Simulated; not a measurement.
# CuCl2 under changes of volume

One of the cells (29.413 Å³/atom); the others are scaled copies at fixed shape and fractional positions:

```xyz
3
Lattice="4.5206 0.0000 0.0000 0.0000 4.5206 0.0000 0.0000 0.0000 4.3177" Properties=species:S:1:pos:R:3 pbc="T T T"
Cu    0.0000    0.0000    0.0000
Cl    0.0000    2.2603    0.0000
Cl    2.2603    0.0000    0.0000
```

Measurements of this composition are mostly on another form, of space group No. 12.

| Item | Value |
| --- | --- |
| Program | unnamed code |
| Functional | PBEsol |
| Potentials or basis | all-electron LAPW, scalar-relativistic |
| Cutoff | 284 eV (chosen from the basis error) |
| Basis error allowed | 0.002 eV/atom |
| k mesh | 6 × 6 × 6 |
| Occupations | fermi-dirac, width 0.05 eV |
| Spin | no spin polarisation |

```tsv
volume (Å³/atom)	energy over the lowest point (meV/atom)	pressure (GPa)
27.648	0.72	0.7
28.236	0.00	-0.2
28.824	2.24	-1.0
29.413	7.11	-1.6
30.001	14.29	-2.2
30.589	23.52	-2.7
31.177	?	?
```

What does the run at 31.177 Å³/atom give?

Energy over the lowest point 34.55 meV/atom; pressure -3.2 GPa.

Worked out: A Birch-Murnaghan fit of order 3 (a polynomial in V^(-2/3)) to the other rows has its minimum at 28.07 Å³/atom with B0 = V·E''(V) = 40 GPa and B' = 4.8 at fixed shape and positions, which overstates the stiffness. It gives 34.56 meV/atom at 31.177 Å³/atom, against the run's 34.55, and -dE/dV = -3.2 GPa, against -3.2.

Energies are extrapolated to zero smearing.

Caveats: this functional lacks dispersion, which binds the layers, so the pressure and a relaxed spacing across them are unreliable; an odd number of electrons without spin polarisation forces a metal; a magnetic or distorted state may lie lower; the run has no spin polarisation.

Cost: 7 timed runs behind this (PBEsol single point; inputs of 3 atoms) took 25 to 27 s of wall time each (median 26 s), on 2 threads of Intel Xeon at 2.5 GHz (Skylake/Cascade Lake). Launch command: `dft run input.yaml --threads 2 --pin off --max-ram 6144MiB --backend cpu --events-out ev --progress --plain --runs-dir out`. The hosts were shared with other jobs. The program was a development build.
